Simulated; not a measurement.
Structures of Nb$_{3}$Si: which is lowest?

Plane-wave DFT with scalar-relativistic PAW potentials, cutoff 420 eV, Γ-centred meshes chosen by cell and gap, Gaussian smearing with energies taken to zero width. Every cell was relaxed (cell and atoms) in a run of its own, within the symmetry of its start. Functional: PBE.

Relaxed structures (starts from databases or built by putting these elements on another compound's sites):
A. Fm-3m, 4 atoms in the computed cell, a = 6.450 Å; sites (symmetry × multiplicity) Nb -43m × 8 + m-3m × 4, Si m-3m × 4; start: built
B. Pm-3m, 4 atoms in the computed cell, a = 4.069 Å; sites (symmetry × multiplicity) Nb 4/mm.m × 3, Si m-3m × 1; start: database

Question: Rank them by energy. Could pressure change the order?

Answer:
| structure | group | E − E(lowest) (meV/atom) | V (Å³/atom) | gap on mesh (eV) |
| --- | --- | --- | --- | --- |
| B | Pm-3m | 0.0 | 16.85 | 0.00 |
| A | Fm-3m | 90 | 16.77 | 0.00 |

B is lowest, 90 meV/atom under A. The two lowest differ in volume by under 3 %, too little for a first-order estimate of what pressure does to that pair (other pairs aren't weighed here); with rigid cells even 3 % in favour of the higher one would need about 29 GPa. Other structures may lie lower than all of these, and vibrations aren't counted.

Timing: of two timed runs behind this (PBE cell relaxation; inputs of 4 atoms), the shorter took 5.2 s of wall time and the longer 16 s, on one thread of AMD EPYC 9B45 (Zen 5) or Intel Xeon 6975P-C (Granite Rapids). Launch command: `dft run input.yaml --threads 1 --pin off --max-ram 2560MiB --backend cpu --events-out ev --progress --plain --runs-dir out`. The hosts were shared, and the program was a development build.
